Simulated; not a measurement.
BH6N: field gradients at two levels of theory

Cell: a computed structure from the Materials Project (it need not be an observed phase), taken as it stands.

```cif
data_BH6N
_symmetry_space_group_name_H-M 'Cmc2_1'
_symmetry_Int_Tables_number 36
_cell_length_a 6.0401
_cell_length_b 6.5148
_cell_length_c 6.0556
_cell_angle_alpha 90.000
_cell_angle_beta 90.000
_cell_angle_gamma 90.000
loop_
_atom_site_label
_atom_site_type_symbol
_atom_site_symmetry_multiplicity
_atom_site_Wyckoff_symbol
_atom_site_fract_x
_atom_site_fract_y
_atom_site_fract_z
B B 4 a 0.5000 0.6526 0.2906
H3 H 4 a 0.5000 0.6864 0.9333
H5 H 8 b 0.6374 0.8752 0.0517
H9 H 4 a 0.5000 0.7670 0.4502
H11 H 8 b 0.1657 0.0440 0.2905
N N 4 a 0.5000 0.7834 0.0684
```

One atom of each set is listed; the run and its k-mesh use a cell of 16 atoms with edges of 4.44, 4.44, 6.06 Å.

First run. Level of theory: DFT, PBE, plane waves and PAW, scalar-relativistic, 420 eV cutoff, Γ-centred 7×7×5 k-points, Fermi–Dirac smearing 0.05 eV.

```
site  V_zz (10²¹ V/m²)     η
   B              1.47  0.15
  H3              3.02  0.03
  H5              3.21  0.03
  H9              1.80  0.05
 H11              1.75  0.07
   N             -2.54  0.07
```

Second run. The same atoms and settings, except that the gradients are read without the response of the frozen cores to their surroundings (frozen_core: stored), which the first run includes.

**Question.** What does the second run give?

**Answer.** 

```tsv
site	V_zz	η	change of V_zz
B	1.53	0.16	+0.06
H3	3.02	0.03	0.00
H5	3.21	0.03	0.00
H9	1.80	0.05	0.00
H11	1.75	0.07	0.00
N	-2.64	0.07	-0.10
```

The largest change of V_zz is on N, from -2.54 to -2.64. In per cent, |V_zz| changes by +4 on B, 0 on H, +4 on N (all sites that start above 0.5).

The lattice is static: at room temperature NH₃ may turn and average the couplings of its hydrogen.

Of two timed runs behind this (inputs of 16 atoms), the shorter took 15 s of wall time and the longer 16 s, on one thread of Intel Xeon Platinum 8375C (Ice Lake). Launch command: `dft run input.yaml --threads 1 --pin off --max-ram 2560MiB --backend cpu --events-out ev --progress --plain --runs-dir out`. The hosts were shared with other jobs. The program was a development build.
